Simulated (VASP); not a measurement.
## InRh: single point with PBEsol

Crystal: InRh.

```xyz
2
Lattice="3.2052 -0.1687 -0.1687 -0.1687 3.2052 -0.1687 -0.1687 -0.1687 3.2052" Properties=species:S:1:pos:R:3 pbc="T T T"
In    1.4339    1.4339    1.4339
Rh    0.0000    0.0000    0.0000
```

```json
{"Program": "VASP 6.6.1", "Task": "single point", "Functional": "PBEsol", "Potentials or basis": "VASP PAW PBE potentials, release 64 (In_d, Rh_pv)", "Cutoff": "520 eV", "k mesh": "16 × 16 × 16", "Occupations": "gaussian, width 0.15 eV", "Spin": "no spin polarisation", "Dipole correction": "no", "Further INCAR settings": "ALGO = Fast; EDIFF = 1e-07; NBANDS = 21"}
```

```yaml
Pressure: 6.7 GPa
Band_gap_on_the_k_mesh: none (metal or under the smearing width)
```

Stress tensor (GPa, compression positive):
```
 6.65 16.12 16.12
16.12  6.65 16.12
16.12 16.12  6.65
```

Levels at points of the mesh, in eV from the Fermi level:
```tsv
k point	band 10	band 11	band 12	band 13	band 14	band 15	band 16	band 17	band 18	band 19
(0.00, 0.00, 0.00)	-3.29	-3.29	-1.41	-1.20	-1.20	4.58	4.92	4.92	11.48	11.96
(0.50, 0.00, 0.00)	-6.14	-3.46	-3.04	-2.27	-1.41	0.05	9.48	10.18	10.21	10.35
(0.50, 0.50, 0.00)	-3.03	-2.91	-1.79	-1.73	-1.47	-0.57	2.43	4.58	8.88	11.20
(0.50, 0.50, 0.50)	-4.87	-4.63	-0.56	-0.56	-0.13	3.65	3.65	5.29	5.29	5.30
```

It took 100 s on 1 thread of Intel(R) Xeon(R) 6975P-C (Granite Rapids), with other jobs on the host, peak memory 0.36 GiB.

Caveat: the PAW data sets were made with another functional, which shifts forces and pressure a little.
